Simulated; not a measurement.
# NbAl3: convergence and cost

An exercise on one series of results from a longer session: the logs are not shown, and one member is left open.

Method: DFT PBE, scalar-relativistic, plane waves, PAW.

2 further runs of the same task are left out: 1 for a known fault of the program, 1 that didn't finish.

## Starting point

The structure is tetragonal, space group I4/mmm (No. 139). Conventional cell: a = 3.834 Å, b = 3.834 Å, c = 8.585 Å, α = 90.00°, β = 90.00°, γ = 90.00°. Al (site symmetry 4/mmm) is surrounded by 4 Nb at 2.71 Å and 8 Al at 2.88 Å. Al (site symmetry -4m2) is surrounded by 8 Al at 2.71 to 2.88 Å and 4 Nb at 2.88 Å. Nb (site symmetry 4/mmm) is surrounded by 12 Al at 2.71 to 2.88 Å.

As a file:

```cif
data_structure
_symmetry_space_group_name_H-M 'P 1'
_symmetry_Int_Tables_number 1
_cell_length_a 5.0769
_cell_length_b 5.0769
_cell_length_c 5.0769
_cell_angle_alpha 135.631
_cell_angle_beta 135.631
_cell_angle_gamma 64.551
_cell_volume 63.10
loop_
_atom_site_label
_atom_site_type_symbol
_atom_site_fract_x
_atom_site_fract_y
_atom_site_fract_z
_atom_site_occupancy
Al1 Al 0.50000 0.50000 0.00000 1
Al2 Al 0.75000 0.25000 0.50000 1
Al3 Al 0.25000 0.75000 0.50000 1
Nb1 Nb 0.00000 0.00000 0.00000 1
```

The structure comes from the Materials Project (structure only); it is used as listed.

## The base run, which the others are set against

Input file input.yaml:

```yaml
crystal:
  lattice:
    - [-1.9169829227, 1.9169829227, 4.2924503537]
    - [1.9169829227, -1.9169829227, 4.2924503537]
    - [1.9169829227, 1.9169829227, -4.2924503537]
  atoms:
    - { symbol: Al, position: [0.5, 0.5, 0.0] }
    - { symbol: Al, position: [0.75, 0.25, 0.5] }
    - { symbol: Al, position: [0.25, 0.75, 0.5] }
    - { symbol: Nb, position: [0.0, 0.0, 0.0] }
basis:
  ecutwfc: 420
kpoints:
  mp_grid: { grid: [16, 16, 16] }
hamiltonian:
  xc: pbe
scf:
  occupations: { method: gaussian, width: 0.1 }
output:
  forces: true
  stress: true
  eigenvalues: true
  populations: true
```

It was run beforehand and gave: -1541.6192 eV/atom at zero smearing, pressure 1.97 GPa, largest force 0.000 eV/Å, no gap on the mesh, in 6 SCF cycles and 12 s.

The first run:

Input file input.yaml:

```yaml
crystal:
  lattice:
    - [-1.9169829227, 1.9169829227, 4.2924503537]
    - [1.9169829227, -1.9169829227, 4.2924503537]
    - [1.9169829227, 1.9169829227, -4.2924503537]
  atoms:
    - { symbol: Al, position: [0.5, 0.5, 0.0] }
    - { symbol: Al, position: [0.75, 0.25, 0.5] }
    - { symbol: Al, position: [0.25, 0.75, 0.5] }
    - { symbol: Nb, position: [0.0, 0.0, 0.0] }
basis:
  ecutwfc: 420
kpoints:
  mp_grid: { grid: [1, 1, 1] }
hamiltonian:
  xc: pbe
scf:
  occupations: { method: gaussian, width: 0.1 }
output:
  forces: true
  stress: true
  eigenvalues: true
```

Among the steps run: K-point mesh set to 1×1×1; K-point mesh: 2×2×2; K-point mesh: 4×4×4; K-point mesh: 6×6×6; K-point mesh: 8×8×8; K-point mesh set to 10×10×10; K-point mesh: 12×12×12; K-point mesh set to 14×14×14; K-point mesh set to 20×20×20; K-point mesh: 22×22×22.

One of the session's tables, all rows but one given; the rest of the session is left out.

It belongs to the step «What the k-point mesh changes». 

```
    mesh  ΔE (meV/atom)
   1×1×1           1541
   2×2×2            116
   4×4×4           5.86
   6×6×6          -0.46
   8×8×8              ?
10×10×10          -0.09
12×12×12           0.00
14×14×14           0.00
16×16×16          -0.01
20×20×20           0.01
22×22×22           0.00
```

Estimate the missing values for 8×8×8.

The run gave: ΔE (meV/atom): -0.54. In the column «ΔE (meV/atom)» it is the lowest.

To keep in mind: The error changes sign along the series, since a k mesh isn't variational, and a metal needs dense meshes to resolve its Fermi surface.

Timing: 11 of the runs behind this (PBE single point; inputs of 4 atoms) took 0.56 to 23 s of wall time each (median 3.2 s), on 2 threads (processor not recorded). The program was a development build.
